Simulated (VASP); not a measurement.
Zr:

```
CELL_PARAMETERS angstrom
-1.81000 1.81000 1.81000
1.81000 -1.81000 1.81000
1.81000 1.81000 -1.81000
ATOMIC_POSITIONS crystal
Zr 0.00000 0.00000 0.00000
```

This isn't the form of Zr at room conditions, which is hcp.

| Quantity | Value |
| --- | --- |
| Program | VASP 6.6.1 |
| Task | relaxation of cell and atoms |
| Functional | AM05 |
| Potentials or basis | VASP PAW PBE potentials, release 64 (Zr_sv) |
| Cutoff | 600 eV |
| k mesh | 10 × 10 × 10 |
| Occupations | fermi-dirac, width 0.05 eV |
| Spin | no spin polarisation |

At the start: pressure -6.7 GPa; volume 23.72 Å³/atom.

Q: Where does the relaxation end?

A: Over 3 steps the energy falls by 43.2 meV/atom and the volume is 21.80 Å³/atom (-8.1 %); space group Im-3m (No. 229, to 0.05 Å).

The path:
```tsv
step	energy change (eV)	largest force (eV/Å)	pressure (GPa)	volume (Å³)
1	0.0000	0.0000	-6.67	23.72
2	-0.0185	0.0000	6.31	20.49
3	-0.0432	0.0000	-0.04	21.80
```

Final structure:
```
Zr
1.0
    -1.75977    1.75977    1.75977
     1.75977   -1.75977    1.75977
     1.75977    1.75977   -1.75977
Zr
1
Cartesian
  0.0000 0.0000 0.0000
```

Caveat: the PAW data sets were made with another functional, which shifts forces and pressure a little.

The AM05 cell relaxation behind this took 22 s (wall time) on one MPI rank of Intel Xeon 6975P-C (Granite Rapids). Launch command: `mpirun -np 1 vasp_std > vasp.out`. The host was shared with other jobs, which can slow a run.
